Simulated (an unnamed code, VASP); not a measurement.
# HfS2: VASP and the unnamed code over several settings

```xyz
3
Lattice="3.5654 0.0000 0.0000 -1.7827 3.0877 0.0000 0.0000 0.0000 5.9319" Properties=species:S:1:pos:R:3 pbc="T T T"
Hf    0.0000    0.0000    0.0000
S     0.0000    2.0585    1.4002
S     1.7827    1.0292    4.5317
```

Change from the starting cell: volume scaled by 0.94.

Single points on this cell with VASP 6.6.1 and the unnamed code. Each row is one pair of runs. Alike in all rows: spin: off; k mesh: 8 × 8 × 5; smearing: fermi-dirac, width 0.05 eV; VASP's potentials, cutoff: VASP PAW PBE potentials, release 64 (Hf_pv, S), 520 eV.

| level | unnamed code's potentials, cutoff | gap on the k mesh at the Fermi level (eV), VASP | gap on the k mesh at the Fermi level (eV), the unnamed code | least direct gap on the mesh (eV), VASP | least direct gap on the mesh (eV), the unnamed code | pressure (GPa), VASP | pressure (GPa), the unnamed code |
| --- | --- | --- | --- | --- | --- | --- | --- |
| PBE | unnamed-code PAW, 420 eV | 1.15 | ? | 1.90 | ? | 8.1 | ? |
| PBE | PseudoDojo standard (PBE files), 789 eV | 1.15 | 1.16 | 1.90 | 1.91 | 8.1 | 8.6 |
| PBEsol | unnamed-code PAW, 420 eV | 1.06 | 1.03 | 1.81 | 1.79 | 4.5 | 4.9 |

Question: Fill in what the unnamed code gave in row 1.

Answer: gap on the k mesh at the Fermi level (eV): 1.12; least direct gap on the mesh (eV): 1.88; pressure (GPa): 8.7.

Caveats: spin-orbit coupling is left out, which moves the levels of the heavy elements (some rows); this functional lacks dispersion, which binds the layers, so the pressure and a relaxed spacing across them are unreliable (some rows); an odd mesh through Γ misses points on the zone boundary, where band edges often lie (VASP); the PAW data sets were made with another functional, which shifts forces and pressure a little (VASP); odd divisions of the mesh miss points on the zone boundary, where band edges often lie, so the gap on the mesh can be too wide (unnamed code); forces of over 1 eV/Å show positions far from the minimum, so gaps and moduli don't describe the material at rest (unnamed code); the PAW data sets come from PBE, with cores solved anew for the run's functional, which leaves a small shift of forces and pressure (unnamed code).

Wall times: PBE single point in the unnamed code (2 runs), 3 to 3.1 s each on 1 to 2 threads; PBEsol single point in the unnamed code, 4.8 s on one thread. They ran on various Arm Neoverse and Intel Xeon processors. The times give a sense of scale, and aren't a controlled comparison. The hosts were shared, so the times are rough. The unnamed code was a development build.
